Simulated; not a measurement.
**RuSe2: a single point and what it writes**

Aim: for RuSe2, a crystal from a database, its volume scaled a little, find its forces and stress, its levels, and how its atoms share the electrons. The atoms and the cell stay fixed.

The COD entry's cell or inner coordinates are ideal or old and differ from later refinements, so a difference from it is no clean test against experiment.

Computed, not measured: unnamed code, DFT, PBE, no spin polarisation, plane waves, PAW.

## 1. The system as given

It takes space group Pa-3 (No. 205, cubic). The conventional cell has a = 6.013 Å, b = 6.013 Å, c = 6.013 Å, α = 90.00°, β = 90.00°, γ = 90.00°. Ru (site symmetry -3) has 6 Se at 2.50 Å as nearest neighbours. Around Se (site symmetry 3) lie 1 Se at 2.50 Å and 3 Ru at 2.50 Å.

In its conventional cell, by symmetry (the run takes the cell typed in the input):

```cif
data_structure
_symmetry_space_group_name_H-M 'Pa-3'
_symmetry_Int_Tables_number 205
_cell_length_a 6.0125
_cell_length_b 6.0125
_cell_length_c 6.0125
_cell_angle_alpha 90.000
_cell_angle_beta 90.000
_cell_angle_gamma 90.000
_cell_volume 217.36
loop_
_atom_site_label
_atom_site_type_symbol
_atom_site_symmetry_multiplicity
_atom_site_Wyckoff_symbol
_atom_site_fract_x
_atom_site_fract_y
_atom_site_fract_z
_atom_site_occupancy
Ru1 Ru 4 a 0.00000 0.00000 0.00000 1
Se1 Se 8 c 0.38000 0.38000 0.38000 1
```

Its first density is an earlier solution for the same cell, read from a checkpoint.

## 2. The calculation

input.yaml

```yaml
crystal:
  lattice:
    - [6.012529, 0.0, 0.0]
    - [0.0, 6.012529, 0.0]
    - [0.0, 0.0, 6.012529]
  atoms:
    - { symbol: Ru, position: [0.0, 0.0, 0.0] }
    - { symbol: Ru, position: [0.5, 0.0, 0.5] }
    - { symbol: Ru, position: [0.5, 0.5, 0.0] }
    - { symbol: Ru, position: [0.0, 0.5, 0.5] }
    - { symbol: Se, position: [0.38, 0.38, 0.38] }
    - { symbol: Se, position: [0.12, 0.62, 0.88] }
    - { symbol: Se, position: [0.88, 0.12, 0.62] }
    - { symbol: Se, position: [0.62, 0.88, 0.12] }
    - { symbol: Se, position: [0.62, 0.62, 0.62] }
    - { symbol: Se, position: [0.88, 0.38, 0.12] }
    - { symbol: Se, position: [0.12, 0.88, 0.38] }
    - { symbol: Se, position: [0.38, 0.12, 0.88] }
  symmetry: { tolerance: 0.0003 }
kpoints:
  mp_grid: { grid: [6, 6, 6], shift: [0, 0, 0] }
  band_path:
    path:
      - [0.0, 0.0, 0.0]
      - [0.0, 0.5, 0.0]
      - [0.5, 0.5, 0.0]
      - [0.0, 0.0, 0.0]
      - [0.5, 0.5, 0.5]
      - [0.0, 0.5, 0.0]
      - [0.5, 0.5, 0.5]
      - [0.5, 0.5, 0.0]
      - [0.5, 0.0, 0.0]
    npoints: 8
magnetization:
  spin_polarized: false
scf:
  occupations: { method: fermi_dirac }
  lower_state_search: "off"
  max_iter: 200
hamiltonian:
  pseudopotentials: { kind: paw }
  xc: pbe
basis:
  ecutwfc: 420
  fft_grid_basis: typed
output:
  forces: true
  stress: true
  eigenvalues: true
  bader: true
  populations: true
  elf: true
  write_potential: true
  volumetric_format: npy
  dos:
    e_range: [-12, 8]
    de: 0.05
    projected: { site_lists: { Ru: [Ru], Se: [Se] } }
checkpoint:
  read: saved_state
```

Command:

```
dft run input.yaml --threads 1 --pin off --max-ram 2560MiB --backend cpu --events-out ev --progress --plain --runs-dir out
```

**Question.** What will these runs give? Wanted: largest force; pressure; gap by band count; Bader charges.

As calculated:

```
                                      quantity                                 value
                                 largest force                      0.130 eV/Å on Se
                                      pressure                              -1.0 GPa
formation energy (elements from separate runs)                         -0.41 eV/atom
                             gap by band count  0.38 eV, narrow against the smearing
                                 Bader charges                  Ru +0.34, Se -0.17 e
```

Counting bands on this mesh leaves a gap of 0.38 eV, but the smearing partly bridges it; a finer mesh and a narrower smearing would have to settle it. Set against separate runs on the elements (Ru hcp, Se trigonal (grey) selenium), it forms at -0.41 eV per atom, so it holds against falling apart into elements. By Bader's partition Ru gives up most (+0.34 e) and Se takes most (-0.17 e). With forces up to 0.13 eV/Å (on Se), a relaxation would move the atoms.

Keep in mind: the gap is not wide against the smearing.

Time and hardware: the run behind this (12 atoms in its input) took 2.4 min on one thread of Intel Xeon 6975P-C (Granite Rapids). The host was shared with other jobs. The program was a development build.
